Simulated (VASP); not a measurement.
# CsH (Pm-3m) in VASP: electric field gradients with PBEsol

Aim: the electric field gradients of CsH with PBEsol.

Everything below comes from runs of VASP 6.6.1. Logs are shortened: lines on timing, memory, paths and dates and some standing lists are left out, and cuts for length are marked.

**1. The structure**

It takes space group Pm-3m (No. 221, cubic). Conventional cell: a = 3.818 Å, b = 3.818 Å, c = 3.818 Å, α = 90.00°, β = 90.00°, γ = 90.00°. Around Cs (site symmetry m-3m) lie 8 H at 3.31 Å. Around H (site symmetry m-3m) lie 8 Cs at 3.31 Å.

The cell comes from a database or a generator and needn't be the stable form of this composition.

**2. Electric field gradients, PBEsol**

The input, INCAR:

```
  PREC = Accurate
  ENCUT = 520
  EDIFF = 1E-8
  ISMEAR = -1
  SIGMA = 0.01
  LREAL = F
  LASPH = T
  NELM = 80
  ALGO = Normal
  ISIF = 2
  LWAVE = F
  LCHARG = F
  GGA = PS
  LEFG = T
  NBANDS = 12
```

The input, KPOINTS:

```
Automatic mesh
0
Gamma
  8 8 8
```

The input, POSCAR:

```
CsH
1.0
    3.8184085400      0.0000000000      0.0000000000
    0.0000000000      3.8184085400      0.0000000000
    0.0000000000      0.0000000000      3.8184085400
Cs H
1 1
Direct
    0.0000000000      0.0000000000      0.0000000000
    0.5000000000      0.5000000000      0.5000000000
```

Potentials or basis: VASP PAW PBE potentials, release 64 (Cs_sv, H).

Started as:

```sh
$ cat potpaw_PBE.64/Cs_sv/POTCAR potpaw_PBE.64/H/POTCAR > POTCAR
$ mpirun -np 1 vasp_std > vasp.out
```

OUTCAR:

```text
PREC = Accurate
   ENCUT = 520
   EDIFF = 1E-8
   ISMEAR = -1
   LREAL = F
   LASPH = T
   NELM = 80
   ISIF = 2
   GGA = PS

 ion  position               nearest neighbor table
   1  0.000  0.000  0.000-
   2  0.500  0.500  0.500-

  LATTYP: Found a simple cubic cell.
 ALAT       =     3.8184085400

  Lattice vectors:

 A1 = (   3.8184085400,   0.0000000000,   0.0000000000)
 A2 = (   0.0000000000,   3.8184085400,   0.0000000000)
 A3 = (   0.0000000000,   0.0000000000,   3.8184085400)

Analysis of symmetry for initial positions (statically):
=====================================================================
 Subroutine PRICEL returns:
 Original cell was already a primitive cell.

 Routine SETGRP: Setting up the symmetry group for a
 simple cubic supercell.

 Subroutine GETGRP returns: Found 48 space group operations
 (whereof 48 operations were pure point group operations)
 out of a pool of 48 trial point group operations.

The static configuration has the point symmetry O_h .

Analysis of symmetry for dynamics (positions and initial velocities):
=====================================================================
 Subroutine PRICEL returns:
 Original cell was already a primitive cell.

 Routine SETGRP: Setting up the symmetry group for a
 simple cubic supercell.

 Subroutine GETGRP returns: Found 48 space group operations
 (whereof 48 operations were pure point group operations)
 out of a pool of 48 trial point group operations.

The dynamic configuration has the point symmetry O_h .

 Subroutine INISYM returns: Found 48 space group operations
 (whereof 48 operations are pure point group operations),
 and found     1 'primitive' translations

----------------------------------------------------------------------------------------

                                     Primitive cell

  volume of cell :      55.6733

  direct lattice vectors                    reciprocal lattice vectors
     3.818408540  0.000000000  0.000000000     0.261889211  0.000000000  0.000000000
     0.000000000  3.818408540  0.000000000     0.000000000  0.261889211  0.000000000
     0.000000000  0.000000000  3.818408540     0.000000000  0.000000000  0.261889211
[... 131 lines left out ...]

 E-fermi :   0.8366     XC(G=0):  -8.1441

 val. band max:        0.6599246739   @ k =   0.5000   0.5000   0.5000
 cond. band min:       3.0775421941   @ k =   0.5000   0.0000   0.0000
 fundamental gap:      2.4176175202
 Fermi energy:         0.8365962078

 k-point     1 :       0.0000    0.0000    0.0000
  band No.  band energies     occupation
      1     -21.2072      2.00000
      2      -7.2611      2.00000
      3      -7.2611      2.00000
      4      -7.2611      2.00000
      5      -1.4254      2.00000
      6       3.8549      0.00000
      7       3.8549      0.00000
      8       7.7181      0.00000
      9      10.0241      0.00000
     10      10.0241      0.00000
     11      10.0241      0.00000
     12      10.8787      0.00000
[... 331 lines left out ...]
 k-point    24 :       0.5000    0.3750    0.1250
  band No.  band energies     occupation
      1     -20.9027      2.00000
      2      -8.4958      2.00000
      3      -8.2735      2.00000
      4      -7.2005      2.00000
      5      -0.3934      2.00000
      6       5.0794      0.00000
      7       5.3138      0.00000
      8       6.2201      0.00000
      9       6.9331      0.00000
     10       8.6288      0.00000
     11       9.0855      0.00000
     12      11.7222      0.00000

 [... further k-points ...]

------------------------ aborting loop because EDIFF is reached ----------------------------------------

  FORCE on cell =-STRESS in cart. coord.  units (eV):
  Direction    XX          YY          ZZ          XY          YZ          ZX
  --------------------------------------------------------------------------------------
  -------------------------------------------------------------------------------------
  Total       -0.3062617     -0.3062617     -0.3062617     -0.0000000     -0.0000000     -0.0000000
  in kB       -8.8136547     -8.8136547     -8.8136547     -0.0000000     -0.0000000     -0.0000000
  external PRESSURE =      -8.8136547 kB  Pullay stress =       0.0000000 kB

 VOLUME and BASIS-vectors are now :
 -----------------------------------------------------------------------------
  energy-cutoff  :      520.00
  volume of cell :       55.67
      direct lattice vectors                 reciprocal lattice vectors
     3.818408540  0.000000000  0.000000000     0.261889211  0.000000000  0.000000000
     0.000000000  3.818408540  0.000000000     0.000000000  0.261889211  0.000000000
     0.000000000  0.000000000  3.818408540     0.000000000  0.000000000  0.261889211

 POSITION                                       TOTAL-FORCE (eV/Angst)
 -----------------------------------------------------------------------------------
      0.00000      0.00000      0.00000         0.000000      0.000000      0.000000
      1.90920      1.90920      1.90920         0.000000      0.000000      0.000000
 -----------------------------------------------------------------------------------
    total drift:                                0.000000      0.000000      0.000000

  FREE ENERGIE OF THE ION-ELECTRON SYSTEM (eV)
  ---------------------------------------------------
  free  energy   TOTEN  =        -4.5453078495 eV

  energy  without entropy=       -4.5453078495  energy(sigma->0) =       -4.54530785

 Electric field gradients (V/A^2)
---------------------------------------------------------------------
 ion       V_xx      V_yy      V_zz      V_xy      V_xz      V_yz
---------------------------------------------------------------------
   1      -0.000    -0.000     0.000     0.000    -0.000    -0.000
   2       0.000     0.000    -0.000    -0.000    -0.000    -0.000
---------------------------------------------------------------------

 Electric field gradients after diagonalization (V/A^2)
 (convention: |V_zz| > |V_xx| > |V_yy|)
----------------------------------------------------------------------
 ion       V_xx      V_yy      V_zz     asymmetry (V_yy - V_xx)/ V_zz
----------------------------------------------------------------------
   1      -0.000    -0.000     0.000       0.011
   2       0.000     0.000    -0.000       0.187
----------------------------------------------------------------------

           NMR quadrupolar parameters

 Cq : quadrupolar parameter    Cq=e*Q*V_zz/h
 eta: asymmetry parameters     (V_yy - V_xx)/ V_zz
 Q  : nuclear electric quadrupole moment in mb (millibarn)
----------------------------------------------------------------------
 ion       Cq(MHz)       eta       Q (mb)
----------------------------------------------------------------------
   1       0.000       0.011       1.000
   2      -0.000       0.187       1.000
----------------------------------------------------------------------
```

It took 15 s on 1 thread of Intel Xeon Platinum 8488C (Sapphire Rapids), shared host; peak memory 0.16 GiB.

Results:

```yaml
Free_energy: -4.5453 eV
Pressure: -0.9 GPa
Band_gap_on_the_k_mesh: 2.42 eV, indirect (least direct gap 2.54 eV)
```

Electric field gradients, principal values (V/Å²):
| atom | Vxx | Vyy | Vzz |
| --- | --- | --- | --- |
| 1 Cs | 0.000 | 0.000 | 0.000 |
| 2 H | 0.000 | 0.000 | 0.000 |

Caveat: the PAW data sets were made with another functional, which shifts forces and pressure a little; spin-orbit coupling is left out, which moves the levels of the heavy elements. A k mesh can miss the band edges.
